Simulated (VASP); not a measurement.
Runs of VASP 6.6.1 on ZrSiTe. It takes space group P4/nmm (No. 129, tetragonal). The conventional cell has a = 3.689 Å, b = 3.689 Å, c = 9.138 Å, α = 90.00°, β = 90.00°, γ = 90.00°. Around Zr (site symmetry 4mm) lie 4 Si at 2.80 Å and 4 Te at 2.89 Å. Si (site symmetry -4m2) has 4 Si at 2.61 Å and 4 Zr at 2.80 Å as nearest neighbours. Te (site symmetry 4mm) is surrounded by 4 Zr at 2.89 Å. 

| task | level | potentials or basis | spin | cell | cutoff (eV) | k mesh for the DOS | occupations for the DOS | pressure (GPa) | largest force (eV/Å) |
| --- | --- | --- | --- | --- | --- | --- | --- | --- | --- |
| band structure | PBE | VASP PAW PBE potentials, release 64 (Zr_sv, Si, Te) | off | P4/nmm, 20.73 Å³/atom | 520 | - | - | 4.1 | 0.02 |
| relaxation of cell and atoms | PBE+D3(BJ) | VASP PAW PBE potentials, release 64 (Zr_sv, Si, Te) | off | relaxed | 600 | - | - | 0.0 | 0.01 |
| band structure | PBE | VASP PAW PBE potentials, release 64 (Zr_sv, Si, Te) | SOC, no magnetisation | P4/nmm, 20.73 Å³/atom | 520 | - | - | 4.1 | 0.03 |
| band structure | LDA | VASP PAW LDA potentials, release 64 (Zr_sv, Si, Te) | off | P4/nmm, 20.73 Å³/atom | 520 | - | - | -1.6 | (a) |

Alike in all rows: k mesh 10 × 10 × 4; smearing methfessel-paxton 0.1 eV.

Question: Estimate the missing entries.

Answer: (a) 0.18.

Caveats: pairwise dispersion overbinds metals, which lowers pressure and volume (some runs).

Wall time of the runs with 6 atoms in the input: LDA band structure, 2.3 min; PBE band structure, 2.4 min; PBE+D3(BJ) cell relaxation, 7.1 min; PBE band structure with spin-orbit coupling, 13 min. They ran on 4 MPI ranks of Intel Xeon Platinum 8488C (Sapphire Rapids). Launch command of the longest: `mpirun -np 4 vasp_ncl > vasp.out`. The times give a sense of scale, and aren't a controlled comparison. The hosts were shared with other jobs, which can slow a run.
